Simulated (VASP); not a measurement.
Set up this calculation in VASP 6.6.1, as the native input.

```yaml
Task: single point
Functional: PBE
Potentials_or_basis: VASP PAW PBE potentials, release 64 (Sn_d, Sr_sv, O)
Cutoff: 520 eV
k_mesh: 5 × 5 × 5
Occupations: gaussian, width 0.014 eV
Spin: no spin polarisation
Further_INCAR_settings: ALGO = Normal; EDIFF = 1e-06; NBANDS = 33
```

The structure of Sr3SnO lies in POSCAR:

```
Sr3SnO
1.0
    5.1200000000      0.0000000000      0.0000000000
    0.0000000000      5.1200000000      0.0000000000
    0.0000000000      0.0000000000      5.1200000000
Sn Sr O
1 3 1
Direct
    0.0000000000      0.0000000000      0.0000000000
    0.5000000000      0.5000000000      0.0000000000
    0.5000000000      0.0000000000      0.5000000000
    0.0000000000      0.5000000000      0.5000000000
    0.5000000000      0.5000000000      0.5000000000
```

The input as run:

INCAR

```
SYSTEM = Sr3SnO
PREC = Accurate
ENCUT = 520
EDIFF = 1E-6
ISMEAR = 0
SIGMA = 0.014
LREAL = .False.
LASPH = .True.
NELM = 100
ALGO = Normal
ISIF = 2
LWAVE = .False.
LCHARG = .True.
GGA = PE
LELF = .True.
LVHAR = .True.
NBANDS = 33
```

KPOINTS

```
Automatic mesh
0
Gamma
  5 5 5
  0 0 0
```

Potentials or basis: VASP PAW PBE potentials, release 64 (Sn_d, Sr_sv, O).

Command:

```sh
$ cat potpaw_PBE.64/Sn_d/POTCAR potpaw_PBE.64/Sr_sv/POTCAR potpaw_PBE.64/O/POTCAR > POTCAR
$ mpirun -np 1 vasp_std > vasp.out
```

Results of the run:

| Property | Result |
| --- | --- |
| Pressure | 1.6 GPa |
| Band gap on the k mesh | none (metal or under the smearing width) |

It took 18 s on 1 thread of Intel(R) Xeon(R) 6975P-C (Granite Rapids), with other jobs on the host, peak memory 0.25 GiB.
